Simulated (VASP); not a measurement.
Set up this calculation in VASP 6.6.1, as the native input.

```yaml
Task: single point
Functional: PBE
Potentials_or_basis: VASP PAW PBE potentials, release 64 (Se, Ga_d)
Cutoff: 520 eV
k_mesh: 8 × 8 × 8
Occupations: fermi-dirac, width 0.05 eV
Spin: no spin polarisation
Further_INCAR_settings: ALGO = Normal; EDIFF = 1e-07; NBANDS = 27
```

The structure of GaSe lies in POSCAR:

```
GaSe
1.0
    1.8870902652      1.0895120726      8.7046986292
   -1.8870902652      1.0895120726      8.7046986292
    0.0000000000     -2.1790241452      8.7046986292
Se Ga
2 2
Direct
    0.5759746700      0.5759746700      0.5759746700
    0.7576723700      0.7576723700      0.7576723700
    0.9535395200      0.9535395200      0.9535395200
    0.0468134400      0.0468134400      0.0468134400
```

Measurements of this composition are mostly on another form, of space group No. 187.

The input as run:

INCAR

```
ALGO = Normal
EDIFF = 1E-7
ENCUT = 520
GGA = PE
ISIF = 2
ISMEAR = -1
LASPH = True
LCHARG = False
LREAL = False
LWAVE = False
NBANDS = 27
NELM = 100
PREC = Accurate
SIGMA = 0.05
```

KPOINTS

```
k-points
0
Gamma
  8 8 8
```

Potentials or basis: VASP PAW PBE potentials, release 64 (Se, Ga_d).

Run with:

```bash
$ cat potpaw_PBE.64/Se/POTCAR potpaw_PBE.64/Ga_d/POTCAR > POTCAR
$ mpirun -np 1 vasp_std > vasp.out
```

Results of the run:

The pressure is 2.0 GPa, the largest force is 0.307 eV/Å and the band gap on the k mesh is 1.33 eV, direct.

Run time: 18 min on 1 thread of Intel(R) Xeon(R) Platinum 8259CL CPU @ 2.50GHz (Skylake/Cascade Lake), on a shared host, peak memory 0.71 GiB.
